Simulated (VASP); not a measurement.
Input of a VASP 6.6.1 run:

File POSCAR:

```
PtS
1.0
    3.4944617300      0.0000000000      0.0000000000
    0.0000000000      3.4944617300      0.0000000000
    0.0000000000      0.0000000000      6.1162938900
Pt S
2 2
Direct
    0.5000000000      0.0000000000      0.5000000000
    0.0000000000      0.5000000000      0.0000000000
    0.0000000000      0.0000000000      0.7500000000
    0.0000000000      0.0000000000      0.2500000000
```

INCAR.step1

```
PREC     = Accurate       # precision mode
ENCUT    = 520            # plane-wave cutoff, eV
ISMEAR   = -1             # smearing method
SIGMA    = 0.01           # smearing width, eV
LREAL    = F              # projectors in reciprocal space
LASPH    = T              # aspherical terms in the spheres
NELM     = 100            # most SCF steps
NBANDS   = 24             # bands
GGA      = PE             # functional
ALGO     = Normal         # electronic algorithm
EDIFF    = 1E-4           # SCF threshold, eV
LWAVE    = T              # write WAVECAR
LCHARG   = F              # write CHGCAR
```

Contents of INCAR.step2:

```
PREC     = Accurate       # precision mode
ENCUT    = 520            # plane-wave cutoff, eV
EDIFF    = 1E-8           # SCF threshold, eV
ISMEAR   = -1             # smearing method
SIGMA    = 0.01           # smearing width, eV
LREAL    = F              # projectors in reciprocal space
LASPH    = T              # aspherical terms in the spheres
NELM     = 100            # most SCF steps
ALGO     = Normal         # electronic algorithm
ISIF     = 2              # what is computed and relaxed
LWAVE    = F              # write WAVECAR
LCHARG   = F              # write CHGCAR
METAGGA  = R2SCAN         # meta-GGA
LMIXTAU  = T            
LEFG     = T            
NBANDS   = 24             # bands
ISTART   = 1
```

KPOINTS

```
regular mesh
0
Gamma
  8 8 5
```

Potentials or basis: VASP PAW PBE potentials, release 64 (Pt, S).

Run with:

```console
$ cat potpaw_PBE.64/Pt/POTCAR potpaw_PBE.64/S/POTCAR > POTCAR
$ cp INCAR.step1 INCAR
$ mpirun -np 1 vasp_std > vasp.out
$ cp INCAR.step2 INCAR
$ mpirun -np 1 vasp_std > vasp.out
```

Predict the band gap on the k mesh.

0.69 eV, direct.

Predict the pressure.

0.0 GPa.

Stress tensor (GPa, compression positive):
```
 0.01  0.00  0.00
 0.00  0.01  0.00
 0.00  0.00 -0.15
```

Caveat: the PAW data sets were made with another functional, which shifts forces and pressure a little; spin-orbit coupling is left out, which moves the levels of the heavy elements; an odd mesh through Γ misses points on the zone boundary, where band edges often lie.

Timing: the VASP run behind this (4 atoms in its input) took 4.8 min (wall time) on one MPI rank of Intel Xeon Platinum 8259CL (Skylake/Cascade Lake). The host was shared, so the time is rough.
